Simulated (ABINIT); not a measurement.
Runs of ABINIT 10.8.3 (patched build) on ZnAu. Symmetry: Pm-3m, No. 221, cubic system. Conventional cell: a = 3.147 Å, b = 3.147 Å, c = 3.147 Å, α = 90.00°, β = 90.00°, γ = 90.00°. Around Au (site symmetry m-3m) lie 8 Zn at 2.73 Å. Zn (site symmetry m-3m) is surrounded by 8 Au at 2.73 Å. 

```tsv
task	level	potentials or basis	cell	k mesh	cutoff (eV)	smearing	cell freedom (optcell)	optimiser (ionmov)	cutoff smearing ecutsm (Ha)	force stop (Ha/bohr)	bands in the sums	gap on the mesh (eV)	pressure (GPa)
relaxation of cell and atoms	LDA	PseudoDojo NC SR LDA v0.4.1 standard	relaxed	6 × 6 × 6	1088	fermi-dirac 0.05 eV	2	2	0.5	2e-05	-	none	0.0
optical spectrum	LDA	PseudoDojo NC SR LDA v0.4.1 standard	cell relaxed at zero pressure by an earlier run	12 × 12 × 12, shifted	1088	fermi-dirac 0.1 eV	-	-	0.5	-	26	-	0.1
phonons at a zone-boundary q	PBEsol	JTH PAW PBE v2.0	cell relaxed at zero pressure by an earlier run	8 × 8 × 8	599	methfessel-paxton 0.2 eV	-	-	0.5	-	-	none	(a)
single point	LDA	PseudoDojo NC SR LDA v0.4.1 standard	cell relaxed	6 × 6 × 6	1088	fermi-dirac 0.05 eV	-	-	-	-	-	none	-0.1
positron lifetime	PBE	JTH PAW PBE v2.0	as given	6 × 6 × 6	435	gaussian 0.136 eV	-	-	-	-	-	none	-
```

Alike in all rows: no spin polarisation.

Problem. Estimate the missing entries.

Solution. (a) 0.3.

Caveats: the intraband (Drude) term is left out (some runs); spectra need much finer meshes, so this one isn't converged (some runs); independent-particle spectra lack excitons (some runs); the PAW data sets were made with another functional, which shifts forces and pressure a little (some runs); the PAW basis is incomplete for the positron (some runs).

A k mesh can miss the band edges, and the runs leave out spin-orbit coupling on Au.

A gap of «none» marks a metal or a gap under the smearing width.

The runs don't all hold the same shells in valence.

Cost: 5 timed runs behind this needed 22 s to 30 min of wall time each (median 3.3 min), on one thread of Arm Neoverse V1 or Intel Xeon Platinum 8488C (Sapphire Rapids). Among them: LDA single point, 45 s; LDA cell relaxation, 3.3 min. Launch command of the longest: `abinit run.abi > log 2>&1`. The times give a sense of scale, and aren't a controlled comparison. The hosts were shared, so the times are rough.
